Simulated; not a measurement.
# TiAu: a fit and a missing row

TiAu, Pm-3m, a = 3.218 Å. The structure is a COD entry; whether it is the stable form wasn't checked. The program: PBEsol, PAW, 420 eV, Γ-centred 14×14×14 mesh on 2 atoms, Gaussian smearing 0.10 eV; no spin polarisation. Symmetry fixes shape and atoms, so the cell is only scaled; pressure is positive in compression.

| V (Å³/atom) | P (GPa) |
| --- | --- |
| 15.660 | 11.43 |
| 16.160 | 5.23 |
| 16.659 | 0.00 |
| 17.159 | ? |
| 17.659 | -8.12 |

**Question.** Take V0 = 16.659 Å³/atom, fit the third-order Birch–Murnaghan form to the other rows, and predict the missing pressure.

**Answer.** With the Eulerian strain f = ½[(V0/V)^(2/3) − 1] and y = P/[3f(1 + 2f)^(5/2)], the form is the line y = B0 + 1.5 B0 (B0′ − 4) f. Rows (f, y): 0.02104, 163.4; 0.01024, 161.8; -0.01906, 156.5. Means f = 0.004073, y = 160.57; Σ(Δf)² = 0.0008610, ΣΔfΔy = 0.1498; the slope is their ratio. y = 159.9 + 173.9 f GPa, so B0 = 159.9 GPa and B0′ = 4 + 2 × (173.9)/(3 × 159.9) = 4.73. At V = 17.159, f = -0.00976, y = 158.20 and P = -4.41 GPa. The run gave -4.41 GPa, the same to the digits shown.

Spin polarisation was left out, and a magnetic state may lie lower. Spin–orbit coupling is left out, which can shift energies with elements as heavy as these.

Wall times with 2 atoms in the input, where recorded: PBEsol single point (4 runs), 3.6 to 4 s each on one thread of Arm Neoverse V1; PBEsol cell relaxation, 21 s on one thread of Arm Neoverse V2. The times give a sense of scale, and aren't a controlled comparison. The hosts were shared, and the program was a development build.
